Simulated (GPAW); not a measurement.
A run of GPAW 26.7.0 is set up as follows.

Contents of run.py:

```python
from ase.io import read
from gpaw import PW
from gpaw.dft import DFT

atoms = read('TlBr.xyz')

dft = DFT(atoms,
          mode=PW(600),
          xc='PBE',
          kpts={'size': (7, 7, 7), 'gamma': True},
          occupations={'name': 'fermi-dirac', 'width': 0.05},
          nbands=19,
          convergence={'density': 1e-05, 'energy': 1e-05},
          maxiter=150,
          txt='gpaw.txt')
print(f'Energy: {dft.calculate_energy():.6f} eV')
print('Forces (eV/A):')
print(dft.calculate_forces().round(4))
print('Stress (eV/A^3):', dft.calculate_stress().round(6))
dft.write_gpw_file('gs.gpw')
```

The input TlBr.xyz:

```xyz
2
Lattice="3.9800000000 0.0000000000 0.0000000000 0.0000000000 3.9800000000 0.0000000000 0.0000000000 0.0000000000 3.9800000000" Properties=species:S:1:pos:R:3 pbc="T T T"
Tl     0.0000000000      0.0000000000      0.0000000000
Br     1.9900000000      1.9900000000      1.9900000000
```

Potentials or basis: GPAW PAW data sets (gpaw-data 1.2.1), pw.

Run with:

```console
$ OMP_NUM_THREADS=1 python run.py
```

Problem. Estimate the pressure.

Solution. 1.1 GPa.

Problem. Predict the band gap on the k mesh.

Solution. 2.26 eV, direct.

Caveat: spin-orbit coupling is left out, which as a rule narrows the gap of such compounds by several tenths of an eV; an odd mesh through Γ misses points on the zone boundary, where band edges often lie.

The PBE single point behind this (2 atoms in its input) needed 14 s of wall time on one thread of Arm Neoverse V1. The host was shared, so the time is rough.
